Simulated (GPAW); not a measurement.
Crystal: Sb.

```xyz
2
Lattice="2.1542 1.2437 3.7580 -2.1542 1.2437 3.7580 0.0000 -2.4875 3.7580" Properties=species:S:1:pos:R:3 pbc="T T T"
Sb    0.0000    0.0000    8.6416
Sb    0.0000    0.0000    2.6324
```

- Program: GPAW 26.7.0
- Task: relaxation of cell and atoms
- Functional: r2SCAN
- Dispersion: D4
- Potentials or basis: GPAW PAW data sets (gpaw-data 1.2.1)
- Cutoff: 600 eV
- Basis: pw
- k mesh: 5 × 5 × 5
- Occupations: fermi-dirac, width 0.05 eV
- Spin: no spin polarisation

At the start: pressure 0.6 GPa; volume 30.21 Å³/atom.

Question: Where does the relaxation end?

Answer: Over 8 steps the energy falls by 3.1 meV/atom and the volume is 30.78 Å³/atom (+1.9 %); space group R-3m (No. 166, to 0.05 Å).

Step by step:
```
step  energy change (eV)  largest force (eV/Å)  pressure (GPa)  volume (Å³)
   1              0.0000                0.1414            0.62        60.41
   2             -0.0013                0.1306            0.51        60.56
   3             -0.0060                0.0422           -0.13        61.58
   4             -0.0061                0.0300           -0.11        61.58
   5             -0.0062                0.0005            0.02        61.52
   6             -0.0062                0.0000            0.03        61.51
   7             -0.0062                0.0033            0.05        61.53
   8             -0.0062                0.0011            0.03        61.57
```

Final structure:
```cif
data_structure
_symmetry_space_group_name_H-M 'P 1'
_symmetry_Int_Tables_number 1
_cell_length_a 4.5282
_cell_length_b 4.5282
_cell_length_c 4.5282
_cell_angle_alpha 57.299
_cell_angle_beta 57.299
_cell_angle_gamma 57.299
_cell_volume 61.57
loop_
_atom_site_label
_atom_site_type_symbol
_atom_site_fract_x
_atom_site_fract_y
_atom_site_fract_z
_atom_site_occupancy
Sb1 Sb 0.76840 0.76840 0.76840 1
Sb2 Sb 0.23160 0.23160 0.23160 1
```

Caveat: the real-space grid changes only in steps as the cell moves; the PAW data sets were made with another functional, which shifts forces and pressure a little.

The r2SCAN+D4 cell relaxation behind this (2 atoms in its input) took 11 min on one thread of Arm Neoverse V2. The host was shared with other jobs.
